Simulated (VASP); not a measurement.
# FeSi2 (Linzhiite) (P4/mmm) in VASP: further runs, part 2 of 2

VASP 6.6.1. The steps go on from the part before.

## (3) Relaxation of cell and atoms, LDA, collinear spin, ferromagnetic start

File INCAR:

```
SYSTEM = FeSi2
  PREC = Accurate
  ENCUT = 600
  EDIFF = 1E-6
  ISMEAR = -1
  SIGMA = 0.05
  LREAL = .False.
  LASPH = .True.
  NELM = 120
  ALGO = Normal
  ISIF = 3
  LWAVE = .False.
  LCHARG = .False.
  ISPIN = 2
  MAGMOM = 3 0 0
  LORBIT = 11
  LMAXMIX = 4
  GGA = CA
  IBRION = 2
  NSW = 60
  EDIFFG = -0.005
```

File KPOINTS:

```
regular mesh
0
Gamma
  8 8 4
  0 0 0
```

File POSCAR:

```
FeSi2
1.0
    2.6840000000      0.0000000000      0.0000000000
    0.0000000000      2.6840000000      0.0000000000
    0.0000000000      0.0000000000      5.1280000000
Fe Si
1 2
Direct
    0.0000000000      0.0000000000      0.0000000000
    0.5000000000      0.5000000000      0.7300000000
    0.5000000000      0.5000000000      0.2700000000
```

Potentials or basis: VASP PAW LDA potentials, release 64 (Fe, Si).

Command:

```sh
$ cat potpaw_LDA.64/Fe/POTCAR potpaw_LDA.64/Si/POTCAR > POTCAR
$ mpirun -np 1 vasp_std > vasp.out
```

Wall time 1.7 min (1 thread of Intel Xeon 6975P-C (Granite Rapids), shared host); peak memory 0.19 GiB.

It converged, with:

```
Free energy                                           : -22.8589 eV
Relaxed volume                                        : 11.98 Å³/atom
Relaxed cell                                          : a = 2.661 Å, b = 2.661 Å, c = 5.075 Å, α = 90.00°, β = 90.00°, γ = 90.00°
Space group after relaxing (to 0.05 Å)                : P4/mmm (No. 123)
Energy gained by relaxing                             : 6.3 meV/atom
Ionic steps                                           : 13
Pressure after relaxing                               : 0.0 GPa
Band gap on the k mesh                                : none (metal or under the smearing width)
Net moment                                            : 0.00 μB per cell
Valence electrons inside the program's atomic spheres : Fe 7.96; Si 1.66
```

Step by step:
```
step  energy change (eV)  largest force (eV/Å)  pressure (GPa)  volume (Å³)
   1              0.0000                0.1170           -5.39        36.94
   2              0.0105                0.2003            7.79        34.77
   3             -0.0179                0.1632            0.04        35.96
   4             -0.0179                0.1639            0.09        35.94
   5             -0.0186                0.0692            0.05        35.92
   6             -0.0187                0.0017            0.08        35.92
   7             -0.0188                0.0029           -0.16        35.95
   8             -0.0188                0.0025           -0.15        35.94
   9             -0.0188                0.0025           -0.11        35.94
  10             -0.0188                0.0019           -0.26        35.94
  11             -0.0188                0.0047            0.07        35.91
  12             -0.0188                0.0002           -0.07        35.93
  13             -0.0188                0.0003            0.05        35.93
```

Final structure:
```cif
data_structure
_symmetry_space_group_name_H-M 'P 1'
_symmetry_Int_Tables_number 1
_cell_length_a 2.6606
_cell_length_b 2.6606
_cell_length_c 5.0753
_cell_angle_alpha 90.000
_cell_angle_beta 90.000
_cell_angle_gamma 90.000
_cell_volume 35.93
loop_
_atom_site_label
_atom_site_type_symbol
_atom_site_fract_x
_atom_site_fract_y
_atom_site_fract_z
_atom_site_occupancy
Fe1 Fe 0.00000 0.00000 0.00000 1
Si1 Si 0.50000 0.50000 0.72845 1
Si2 Si 0.50000 0.50000 0.27155 1
```

Levels at points of the mesh, in eV from the Fermi level:
Spin up:
```csv
k point,band 4,band 5,band 6,band 7,band 8,band 9,band 10,band 11,band 12,band 13
"(0.00, 0.00, 0.00)",-3.68,-1.66,-1.50,-1.50,-0.58,4.73,4.73,6.71,7.29,8.20
"(0.50, 0.00, 0.00)",-4.42,-3.76,-3.24,-2.07,-1.07,0.16,1.62,2.42,8.07,8.79
"(0.50, 0.50, 0.00)",-4.41,-4.41,-3.20,-2.26,0.21,0.69,2.73,3.09,3.09,3.65
"(0.00, 0.00, 0.50)",-3.66,-2.30,-1.55,-1.55,-0.58,2.66,5.91,5.91,6.48,6.89
"(0.50, 0.00, 0.50)",-6.28,-3.19,-2.48,-2.07,-1.09,0.67,2.51,5.05,5.09,8.11
"(0.50, 0.50, 0.50)",-4.44,-3.22,-3.22,-1.80,0.21,0.45,0.45,1.23,3.09,4.10
```
Spin down:
```tsv
k point	band 4	band 5	band 6	band 7	band 8	band 9	band 10	band 11	band 12	band 13
(0.00, 0.00, 0.00)	-3.68	-1.66	-1.50	-1.50	-0.58	4.73	4.73	6.71	7.29	8.20
(0.50, 0.00, 0.00)	-4.42	-3.76	-3.24	-2.07	-1.07	0.16	1.62	2.42	8.07	8.79
(0.50, 0.50, 0.00)	-4.41	-4.41	-3.20	-2.26	0.21	0.69	2.73	3.09	3.09	3.65
(0.00, 0.00, 0.50)	-3.66	-2.30	-1.55	-1.55	-0.58	2.66	5.91	5.91	6.48	6.89
(0.50, 0.00, 0.50)	-6.28	-3.19	-2.48	-2.07	-1.09	0.67	2.51	5.05	5.09	8.11
(0.50, 0.50, 0.50)	-4.44	-3.22	-3.22	-1.80	0.21	0.45	0.45	1.23	3.09	4.10
```

Caveat: the starting moments collapsed, and a magnetic state may lie lower. Zero-point motion and thermal expansion aren't in these numbers.

## (4) Atomic charges, PBE, collinear spin, ferromagnetic start

File INCAR:

```
SYSTEM = FeSi2
PREC = Accurate
ENCUT = 520
EDIFF = 1E-6
ISMEAR = 0
SIGMA = 0.02
LREAL = .False.
LASPH = .True.
NELM = 150
ALGO = Normal
ISIF = 2
LWAVE = .False.
LCHARG = .False.
ISPIN = 2
MAGMOM = 3 0 0
LORBIT = 11
LMAXMIX = 4
GGA = PE
```

File KPOINTS:

```
Automatic mesh
0
Gamma
  10 10 5
  0 0 0
```

POSCAR is that of step 3.

Potentials or basis: VASP PAW PBE potentials, release 64 (Fe, Si).

Command:

```sh
$ cat potpaw_PBE.64/Fe/POTCAR potpaw_PBE.64/Si/POTCAR > POTCAR
$ mpirun -np 1 vasp_std > vasp.out
```

OUTCAR:

```text
SYSTEM = FeSi2
   PREC = Accurate
   ENCUT = 520
   EDIFF = 1E-6
   ISMEAR = 0
   LREAL = .False.
   LASPH = .True.
   NELM = 150
   ISIF = 2
   ISPIN = 2
   LORBIT = 11
   GGA = PE

 ion  position               nearest neighbor table
   1  0.000  0.000  0.000-   2 2.35   3 2.35   2 2.35   3 2.35   2 2.35   3 2.35   2 2.35   3 2.35

   2  0.500  0.500  0.730-   1 2.35   1 2.35   1 2.35   1 2.35   3 2.36   3 2.77
   3  0.500  0.500  0.270-   1 2.35   1 2.35   1 2.35   1 2.35   2 2.36   2 2.77

  LATTYP: Found a simple tetragonal cell.
 ALAT       =     2.6840000000
 C/A-ratio  =     1.9105812221

  Lattice vectors:

 A1 = (   2.6840000000,   0.0000000000,   0.0000000000)
 A2 = (   0.0000000000,   2.6840000000,   0.0000000000)
 A3 = (   0.0000000000,   0.0000000000,   5.1280000000)

Analysis of symmetry for initial positions (statically):
=====================================================================
 Subroutine PRICEL returns:
 Original cell was already a primitive cell.

 Routine SETGRP: Setting up the symmetry group for a
 simple tetragonal supercell.

 Subroutine GETGRP returns: Found 16 space group operations
 (whereof 16 operations were pure point group operations)
 out of a pool of 16 trial point group operations.

The static configuration has the point symmetry D_4h.

Analysis of symmetry for dynamics (positions and initial velocities):
=====================================================================
 Subroutine PRICEL returns:
 Original cell was already a primitive cell.

 Routine SETGRP: Setting up the symmetry group for a
 simple tetragonal supercell.

 Subroutine GETGRP returns: Found 16 space group operations
 (whereof 16 operations were pure point group operations)
 out of a pool of 16 trial point group operations.

The dynamic configuration has the point symmetry D_4h.

Analysis of structural, dynamic, and magnetic symmetry:
=====================================================================
 Subroutine PRICEL returns:
 Original cell was already a primitive cell.

 Routine SETGRP: Setting up the symmetry group for a
 simple tetragonal supercell.

 Subroutine GETGRP returns: Found 16 space group operations
 (whereof 16 operations were pure point group operations)
 out of a pool of 16 trial point group operations.

The overall configuration has the point symmetry D_4h.

 Subroutine INISYM returns: Found 16 space group operations
 (whereof 16 operations are pure point group operations),
 and found     1 'primitive' translations

----------------------------------------------------------------------------------------

                                     Primitive cell

  volume of cell :      36.9414

  direct lattice vectors                    reciprocal lattice vectors
     2.684000000  0.000000000  0.000000000     0.372578241  0.000000000  0.000000000
     0.000000000  2.684000000  0.000000000     0.000000000  0.372578241  0.000000000
     0.000000000  0.000000000  5.128000000     0.000000000  0.000000000  0.195007800

  length of vectors
     2.684000000  2.684000000  5.128000000     0.372578241  0.372578241  0.195007800

  position of ions in fractional coordinates (direct lattice)
     0.000000000  0.000000000  0.000000000
     0.500000000  0.500000000  0.730000000
     0.500000000  0.500000000  0.270000000

  ion indices of the primitive-cell ions
   primitive index   ion index
                 1           1
                 2           2
                 3           3

----------------------------------------------------------------------------------------
[... 96 lines left out ...]
   LHFCALC =     F    Hartree Fock is set to
   AEXX    =    0.0000 exact exchange contribution
   IVDW    =     0    specifies the selected vdW correction
   LEPSILON=     F    determine dielectric tensor
   LRPA    =     F    only Hartree local field effects (RPA)
 spin polarized calculation
 Gauss-broadening in eV      SIGMA  =   0.02
  energy-cutoff  :      520.00
  volume of cell :       36.94
 maximum number of plane-waves:      1012
 NGX is ok and might be reduce to    20
   NGX =  9   NGY =  9   NGZ = 19

 number of electron      16.0000000 magnetization       0.1272740

 Free energy of the ion-electron system (eV)
  ---------------------------------------------------
  ext. energy  EPLUGINS =         0.00000000
  ---------------------------------------------------
  free energy    TOTEN  =       -20.23893102 eV

  energy without entropy =      -20.23866847  energy(sigma->0) =      -20.23879975

 E-fermi :  10.0264     XC(G=0): -11.9837

 val. band max:       10.0227710415   @ k =   0.4000   0.3000   0.0000
 cond. band min:      10.0359472010   @ k =   0.5000   0.5000   0.0000
 fundamental gap:      0.0131761595
 Fermi energy:        10.0263715725

 spin component 1

 k-point     1 :       0.0000    0.0000    0.0000
  band No.  band energies     occupation
      1      -3.9503      1.00000
      2       0.7979      1.00000
      3       2.0407      1.00000
      4       6.3304      1.00000
      5       8.3139      1.00000
      6       8.4551      1.00000
      7       8.4551      1.00000
      8       9.2949      1.00000
      9      14.5934      0.00000
     10      14.5934      0.00000
     11      16.4846      0.00000
     12      17.1586      0.00000
     13      17.9892      0.00000
     14      18.1553      0.00000
[... 379 lines left out ...]
      3       4.1650      1.00000
      4       6.1391      1.00000
      5       7.6062      1.00000
      6       8.2146      1.00000
      7       8.5808      1.00000
      8       8.7136      1.00000
      9      11.0946      0.00000
     10      13.7814      0.00000
     11      15.1575      0.00000
     12      15.8565      0.00000
     13      17.9951      0.00000
     14      18.7049      0.00000

 [... further k-points ...]

 spin component 2

 k-point     1 :       0.0000    0.0000    0.0000
  band No.  band energies     occupation
      1      -3.9531      1.00000
      2       0.7873      1.00000
      3       2.0557      1.00000
      4       6.5484      1.00000
      5       8.4365      1.00000
      6       8.5326      1.00000
      7       8.5326      1.00000
      8       9.3655      1.00000
      9      14.5880      0.00000
     10      14.5880      0.00000
     11      16.4803      0.00000
     12      17.2119      0.00000
     13      18.0165      0.00000
     14      18.1461      0.00000
[... 379 lines left out ...]
      3       4.1820      1.00000
      4       6.3025      1.00000
      5       7.6713      1.00000
      6       8.3038      1.00000
      7       8.6604      1.00000
      8       8.7762      1.00000
      9      11.1902      0.00000
     10      13.8151      0.00000
     11      15.1812      0.00000
     12      15.8574      0.00000
     13      18.0113      0.00000
     14      18.7143      0.00000

 [... further k-points ...]

------------------------ aborting loop because EDIFF is reached ----------------------------------------

  FORCE on cell =-STRESS in cart. coord.  units (eV):
  Direction    XX          YY          ZZ          XY          YZ          ZX
  --------------------------------------------------------------------------------------
  -------------------------------------------------------------------------------------
  Total        1.0413838      1.0413838      0.5021181      0.0000000      0.0000000      0.0000000
  in kB       45.1656600     45.1656600     21.7772690      0.0000000      0.0000000      0.0000000
  external PRESSURE =      37.3695297 kB  Pullay stress =       0.0000000 kB

 VOLUME and BASIS-vectors are now :
 -----------------------------------------------------------------------------
  energy-cutoff  :      520.00
  volume of cell :       36.94
      direct lattice vectors                 reciprocal lattice vectors
     2.684000000  0.000000000  0.000000000     0.372578241  0.000000000  0.000000000
     0.000000000  2.684000000  0.000000000     0.000000000  0.372578241  0.000000000
     0.000000000  0.000000000  5.128000000     0.000000000  0.000000000  0.195007800

 POSITION                                       TOTAL-FORCE (eV/Angst)
 -----------------------------------------------------------------------------------
      0.00000      0.00000      0.00000        -0.000000     -0.000000      0.000000
      1.34200      1.34200      3.74344         0.000000     -0.000000     -0.482510
      1.34200      1.34200      1.38456         0.000000      0.000000      0.482510
 -----------------------------------------------------------------------------------
    total drift:                               -0.000000     -0.000000     -0.000000

  FREE ENERGIE OF THE ION-ELECTRON SYSTEM (eV)
  ---------------------------------------------------
  free  energy   TOTEN  =       -20.2389310248 eV

  energy  without entropy=      -20.2386684694  energy(sigma->0) =      -20.23879975

 total charge

# of ion       s       p       d       tot
------------------------------------------
    1        0.464   0.702   6.697   7.863
    2        0.732   0.894   0.000   1.627
    3        0.732   0.894   0.000   1.627
--------------------------------------------------
tot          1.929   2.491   6.697  11.117

 magnetization (x)

# of ion       s       p       d       tot
------------------------------------------
    1       -0.001  -0.003   0.140   0.136
    2       -0.001  -0.002   0.000  -0.003
    3       -0.001  -0.002   0.000  -0.003
--------------------------------------------------
tot         -0.003  -0.007   0.140   0.131
```

It took 70 s on 1 thread of AMD EPYC 7R43 (Zen 3), shared host; peak memory 0.15 GiB.

Results:

```yaml
Free_energy: -20.2389 eV
Pressure: 3.7 GPa
Largest_force: 0.483 eV/Å
Band_gap_on_the_k_mesh: none (metal or under the smearing width)
Net_moment: 0.13 μB per cell
Site_moments: Fe +0.14; Si -0.00 μB
Valence_electrons_inside_the_program's_atomic_spheres: Fe 7.86; Si 1.63
```

Forces in eV/Å, atoms in the order of the input:
```
Fe   0.000  0.000  0.000
Si   0.000  0.000 -0.483
Si   0.000  0.000  0.483
```

Stress tensor (GPa, compression positive):
```
4.52 0.00 0.00
0.00 4.52 0.00
0.00 0.00 2.18
```
